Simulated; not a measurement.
Here is an unrelaxed guess for BP.

```cif
data_structure
_symmetry_space_group_name_H-M 'Fm-3m'
_symmetry_Int_Tables_number 225
_cell_length_a 4.4791
_cell_length_b 4.4791
_cell_length_c 4.4791
_cell_angle_alpha 90.000
_cell_angle_beta 90.000
_cell_angle_gamma 90.000
_cell_volume 89.86
loop_
_atom_site_label
_atom_site_type_symbol
_atom_site_symmetry_multiplicity
_atom_site_Wyckoff_symbol
_atom_site_fract_x
_atom_site_fract_y
_atom_site_fract_z
_atom_site_occupancy
B1 B 4 b 0.50000 0.00000 0.00000 1
P1 P 4 a 0.00000 0.00000 0.00000 1
```

These are results of DFT PBE, scalar-relativistic, plane waves, PAW, not measurements. Cutoff 420 eV; k points 6×6×6 on the computed 2-atom cell (Γ-centred); Gaussian smearing, width 0.10 eV; no spin polarisation.

Energies over the elements count from the elements' standard structures at the same level, with no fitted energy shifts. The references include black phosphorus.

Question: How far from equilibrium is it?

Answer: The pressure is -14.0 GPa (it wants to contract), the largest force is 0.00 eV/Å (symmetry fixes the atoms), and the energy is +0.72 eV/atom against the elements. The shortest distance is 2.24 Å.

Question: How much does it gain on relaxing, and where does it end?

Answer: Relaxing gains under 0.1 eV/atom (the start's value is from the coarse mesh, so the gain is rough) in 9 ionic steps and ends at +0.63 eV/atom on the finer mesh. The symmetry stays Fm-3m (No. 225). The end has the rock salt type. The volume per atom shrinks by 10.2 %, from 11.2 to 10.1 Å³. The shortest distance goes from 2.24 Å (B–P) to 2.16 Å (B–P). Conventional cell: a = 4.321 Å. B has 6 P at 2.16 Å; P is surrounded by 6 B at 2.16 Å.

The last run used a 22×22×22 mesh for its 2-atom cell and Gaussian smearing of 0.10 eV. The reference form of P is held partly by dispersion forces, which this level lacks. The relaxation can't lower the symmetry of the start. Symmetry constrained the relaxation, so the result can be a saddle point. Another cell of BP relaxed alike, in F-43m (a cell as deposited in COD), lies 1.06 eV/atom lower, so this cell isn't the stable form at this level.

Wall times with 2 atoms in the input, where recorded: PBE single point, 0.35 s; PBE cell relaxation (3 runs), 1.2 to 7.5 s each. They ran on one thread of AMD EPYC 9R45 (Zen 5). Launch command: `dft run input.yaml --threads 1 --pin off --max-ram 2560MiB --backend cpu --events-out ev --progress --plain --runs-dir out`. The times give a sense of scale, and aren't a controlled comparison. The hosts were shared, so the times are rough. The program was a development build.
